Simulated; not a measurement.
## ThN: frozen-core PAW against all-electron methods

```
Th N
1.0
     0.00000    2.57500    2.57500
     2.57500    0.00000    2.57500
     2.57500    2.57500    0.00000
Th N
1 1
Direct
  0.50000 0.50000 0.50000
  0.00000 0.00000 0.00000
```

Atom numbers follow the list: Th1, N2.

The cell is COD entry 1538279, as deposited and not checked against the literature; nothing was relaxed.

No spin–orbit coupling, which matters for the heavy atoms here.

Levels of theory: DFT, PBE, PAW with the program's default frozen-core files, scalar-relativistic; DFT, PBE, all-electron PAW with datasets made for the crystal, scalar-relativistic; DFT, PBE, all-electron LAPW, scalar-relativistic.

For PAW: a Γ-centred 10×10×10 k mesh, Fermi–Dirac smearing of 0.03 eV, cutoff 420 eV, no spin polarisation. The crystal-made all-electron datasets (AE datasets) take a cutoff of 320 eV at this cell. LAPW targets a basis error of 0.5 meV/atom. The runs share mesh, smearing and spin set-up. Plane-wave (PAW) pressures include the program's estimate of the Pulay term.

Stress and pressure are positive in compression.

Levels count from the Fermi level.

| quantity | PAW | AE datasets | LAPW |
| --- | --- | --- | --- |
| pressure (GPa) | 2.41 | 2.50 | 2.50 |
| highest filled level at L (eV) | -4.282 | -4.282 | -4.282 |
| lowest empty level at L (eV) | 1.663 | 1.666 | 1.666 |
| highest filled level at U (eV) | -0.574 | -0.575 | -0.575 |
| lowest empty level at U (eV) | 1.997 | 2.001 | 2.001 |
| highest filled level at X (eV) | -1.184 | -1.180 | -1.180 |
| lowest empty level at X (eV) | 2.438 | 2.444 | 2.445 |

Timing: 3 timed runs behind this (inputs of 2 atoms) needed 17 to 40 s of wall time each, on one thread (processor not recorded). The program was a development build.
